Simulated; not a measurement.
Bands of Na2Te

```yaml
crystal:
  lattice:
    - [0.00000, 3.65700, 3.65700]
    - [3.65700, 0.00000, 3.65700]
    - [3.65700, 3.65700, 0.00000]
  atoms:
    - { symbol: Na, position: [0.25000, 0.25000, 0.25000] }
    - { symbol: Na, position: [0.75000, 0.75000, 0.75000] }
    - { symbol: Te, position: [0.00000, 0.00000, 0.00000] }
```

Atom numbers follow the list: Na1, Na2, Te3.

The conventional cell has a = 7.314 Å, b = 7.314 Å, c = 7.314 Å, α = 90.00°, β = 90.00°, γ = 90.00°. Na (atom 1) is surrounded by 4 Te at 3.17 Å. Te (atom 3) has 8 Na at 3.17 Å as nearest neighbours.

The cell is COD entry 1010877, as deposited and not checked against the literature; nothing was relaxed. It differs from other determinations.

Spin–orbit coupling is left out, though it moves levels of the heavy atoms by tenths of an eV or more.

Computed with DFT, PBE, all-electron LAPW, scalar-relativistic.

Sampling and basis: a Γ-centred 8×8×8 k mesh, Fermi–Dirac smearing of 0.03 eV, basis error target 0.5 meV/atom, no spin polarisation.

Points in fractions of the reciprocal vectors of this cell: Γ (0, 0, 0), X (0.5, 0, 0.5), U (0.625, 0.25, 0.625), K (0.375, 0.375, 0.75), L (0.5, 0.5, 0.5), W (0.5, 0.25, 0.75). The path joins them by straight lines in the order Γ–X–U–K–Γ–L–W–X; legs that retrace an earlier one aren't tabulated. Energies are in eV from the top of the valence band.

(1) Is there a gap, and where are the band edges?

(2) List the levels between -5 and 5 eV at the symmetry points.

## Answers

(1) 2.05 eV, direct at Γ.

(2) 
Γ: 0.00 (×3), 2.05
X: -1.64, -0.59 (×2), 3.06, 4.11
U: -1.41, -1.09, -0.46, 3.64, 4.97
K: -1.41, -1.09, -0.46, 3.64, 4.97
L: -1.78, -0.19 (×2), 3.45
W: -1.20 (×2), -0.71, 4.13

Run time: the run behind this (3 atoms in its input) took 4.9 s of wall time on one thread (processor not recorded). The program was a development build.
